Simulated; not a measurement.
Crystal: NbRu.

```xyz
2
Lattice="3.1840 0.0000 0.0000 0.0000 3.1840 0.0000 0.0000 0.0000 3.1840" Properties=species:S:1:pos:R:3 pbc="T T T"
Ru    1.5920    1.5920    1.5920
Nb    0.0000    0.0000    0.0000
```

* Program: an electronic-structure code
* Task: relaxation of cell and atoms
* Functional: HSE03
* Potentials or basis: built-in PAW
* Cutoff: 420 eV (not typed: the program's choice for these potentials)
* k mesh: 4 × 4 × 4
* Occupations: fermi-dirac, width 0.05 eV
* Spin: no spin polarisation

At the start: volume 16.14 Å³/atom.

Problem. Where does the relaxation end?

Solution. It ends after 5 steps and the volume is 15.54 Å³/atom (-3.7 %); space group Pm-3m (No. 221, to 0.05 Å).

The path:
| step | energy change (eV) | largest force (eV/Å) | volume (Å³) |
| --- | --- | --- | --- |
| 1 | 0.0000 | 0.0000 | 32.28 |
| 2 | -0.0342 | 0.0000 | 31.24 |
| 3 | -0.0349 | 0.0000 | 31.07 |
| 4 | -0.0349 | 0.0000 | 31.08 |
| 5 | -0.0345 | 0.0000 | 31.08 |

Final structure:
```xyz
2
Lattice="3.1442 0.0000 0.0000 0.0000 3.1442 0.0000 0.0000 0.0000 3.1442" Properties=species:S:1:pos:R:3 pbc="T T T"
Ru    1.5721    1.5721    1.5721
Nb    0.0000    0.0000    0.0000
```

Caveat: the k mesh is coarse (spacing up to 0.49 Å⁻¹), so the values aren't converged, least of all with exact exchange; the plane-wave basis is chosen anew once the cell has moved, so the energies of steps on either side of that aren't comparable; the PAW data sets come from PBE, with cores solved anew for the run's functional, which leaves a small shift of forces and pressure.

A run of the HSE03 cell relaxation behind this (2 atoms in its input) took 31 s of wall time on 2 threads of Arm Neoverse V2, with a peak memory of 0.64 GiB. Command: `dft run input.yaml --threads 2 --pin off --max-ram 5632MiB --backend cpu --events-out ev --progress --plain --runs-dir out`. The host was shared, and the program was a development build.
